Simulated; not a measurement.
Input of a run:

The input input.yaml:

```yaml
crystal:
  lattice:
    - [3.8414080139, 0.0, 0.0]
    - [0.0, 3.86271575, 0.0]
    - [-1.8189421445, 0.0, 6.5289594201]
  atoms:
    - { symbol: Ta, position: [0.35046927, 0.0, 0.20868547] }
    - { symbol: Ta, position: [0.64953073, 0.0, 0.79131453] }
    - { symbol: O, position: [0.5, 0.0, 0.5] }
    - { symbol: O, position: [0.81023943, 0.0, 0.12937875] }
    - { symbol: O, position: [0.18976057, 0.0, 0.87062125] }
    - { symbol: O, position: [0.3378757, 0.5, 0.20167071] }
    - { symbol: O, position: [0.6621243, 0.5, 0.79832929] }
hamiltonian:
  xc: pbe
  pseudopotentials: { kind: paw }
kpoints:
  mp_grid: { grid: [10, 10, 6] }
scf:
  occupations: { method: fermi_dirac, width: 0.05 }
output:
  forces: true
  stress: true
  eigenvalues: true
  write_density: true
  write_potential: true
  elf: true
  volumetric_format: npy
```

Potentials or basis: built-in PAW.

Launch:

```sh
$ dft run input.yaml --threads 4 --pin off --max-ram 11264MiB --backend cpu --events-out ev --progress --plain --runs-dir out
```

(1) Predict the pressure.

(2) What does it give for the band gap on the k mesh?

(3) Predict the largest force.

Answers

(1) 4.2 GPa.

(2) 2.27 eV, indirect (least direct gap 2.92 eV).

(3) 0.069 eV/Å.

Caveat: the pressure holds a Pulay correction of +0.6 GPa for the finite cutoff; spin-orbit coupling is left out, which moves the levels of the heavy elements.

Time and hardware: the PBE single point behind this (7 atoms in its input) took 5.3 s (wall time) on 4 threads of Intel Xeon 6975P-C (Granite Rapids), with a peak memory of 0.78 GiB. The host was shared, and the program was a development build.
